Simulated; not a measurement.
## Structures of MgTe: which is lowest?

Plane-wave DFT with scalar-relativistic PAW potentials, cutoff 420 eV, Γ-centred meshes chosen by cell and gap, Gaussian smearing with energies taken to zero width. Every cell was relaxed (cell and atoms) in a run of its own, within the symmetry of its start. Functional: LDA.

Relaxed structures (starts from databases or built by putting these elements on another compound's sites):
A. F-43m, 2 atoms in the computed cell, a = 6.370 Å; sites (symmetry × multiplicity) Mg -43m × 4, Te -43m × 4; start: database
B. P6_3/mmc, 4 atoms in the computed cell, a = 4.137 Å, c = 6.744 Å; sites (symmetry × multiplicity) Mg -3m. × 2, Te -6m2 × 2; start: database

Question: Rank them by energy. Could pressure change the order?

Answer:
| structure | group | E − E(lowest) (meV/atom) | V (Å³/atom) | gap on mesh (eV) |
| --- | --- | --- | --- | --- |
| B | P6_3/mmc | 0.0 | 24.99 | 0.77 |
| A | F-43m | 18.6 | 32.32 | 2.38 |

B is lowest, 19 meV/atom under A. The lowest is also the densest of these, so pressure wouldn't bring one of the others in at first order. Other structures may lie lower than all of these, and vibrations aren't counted.

Spin-orbit coupling is left out, which matters for the bands of heavy elements. An odd mesh misses points on the zone edge, so a gap read on it can be too wide.

Of two timed runs behind this (LDA cell relaxation; inputs of 2 to 4 atoms), the shorter needed 14 s of wall time and the longer 28 s, on one thread of Intel Xeon Platinum 8375C (Ice Lake), where recorded. Some hosts were shared, and the program was a development build.
